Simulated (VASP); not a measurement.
The system is CuI.

```xyz
4
Lattice="4.3100 0.0000 0.0000 -2.1550 3.7326 0.0000 0.0000 0.0000 7.0900" Properties=species:S:1:pos:R:3 pbc="T T T"
I     2.1550    1.2442    6.2747
I     0.0000    2.4884    2.7296
Cu    2.1550    1.2442    3.5450
Cu    0.0000    2.4884    0.0000
```

Measurements of this composition are mostly on another form, of space group No. 216.

Program: VASP 6.6.1. Alike in all runs: task band structure; potentials or basis VASP PAW PBE potentials, release 64 (I, Cu); no spin polarisation; cell as given; k mesh 8 × 8 × 4; cutoff (eV) 520; smearing gaussian 0.02 eV.

Problem. Order these runs on this cell by their band gap on the k mesh, lowest first.
A. level r2SCAN
B. level TB-mBJ
C. level PBEsol

Solution. C (1.01 eV), A (1.59 eV), B (2.16 eV).

Caveats: spin-orbit coupling is left out, which moves the levels of the heavy elements.

Cost: 3 timed runs behind this (inputs of 4 atoms) took 5.8 to 13 min of wall time each, on one MPI rank of Intel Xeon Platinum 8259CL (Skylake/Cascade Lake). The hosts were shared with other jobs.
